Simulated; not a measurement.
**ZrPt$_{3}$: do energies and stresses tell the same story?**

Method: DFT r2SCAN, scalar-relativistic, plane waves, PAW.

Cutoff 500 eV; k points 10×10×10 on the computed 4-atom cell (Γ-centred); Gaussian smearing, width 0.10 eV; no spin polarisation.

Relaxed cell: Pm-3m, a = 4.022 Å, b = 4.022 Å, c = 4.022 Å, α = 90.00°, β = 90.00°, γ = 90.00°, 4 atoms in the primitive cell. Whether it is the stable form of this composition wasn't checked.

Energies at zero smearing and pressures from the stress tensor, at volumes with shape and atoms relaxed:
```csv
V (Å³/atom),E − E(first) (meV/atom),P (GPa)
15.289,0.00,17.34
15.777,-38.06,7.91
16.265,-49.76,0.00
16.753,-39.39,-6.62
17.241,-10.55,-12.15
```

Check P = −dE/dV between neighbouring volumes, and get the bulk modulus from the pressures alone.

With 1 eV/Å³ = 160.2 GPa:
```tsv
middle V (Å³/atom)	−ΔE/ΔV (GPa)	mean P (GPa)
15.533	12.497	12.627
16.021	3.841	3.957
16.509	-3.405	-3.308
16.997	-9.470	-9.387
```

The two differ by 0.13 GPa at most. The mean of two end pressures misses the average over a step by about ΔV² P″/12, up to 0.14 GPa here; with that taken off 0.01 GPa remains. Around V = 16.265 Å³/atom, the two neighbours give B = −V ΔP/ΔV = 16.265 × 14.53 / 0.976 = 242.1 GPa, against B0 = 240.9 GPa from the Birch–Murnaghan fit of the energies.

Spin–orbit coupling is left out, which can shift energies with elements as heavy as these.

Wall times with 4 atoms in the input, where recorded: r2SCAN single point (5 runs), 20 to 65 s each; r2SCAN cell relaxation, 88 s. They ran on one thread of Arm Neoverse V2. Launch command: `dft run input.yaml --threads 1 --pin off --max-ram 2560MiB --backend cpu --events-out ev --progress --plain --runs-dir out`. Each time covers all that its run computed. The hosts were shared, and the program was a development build.
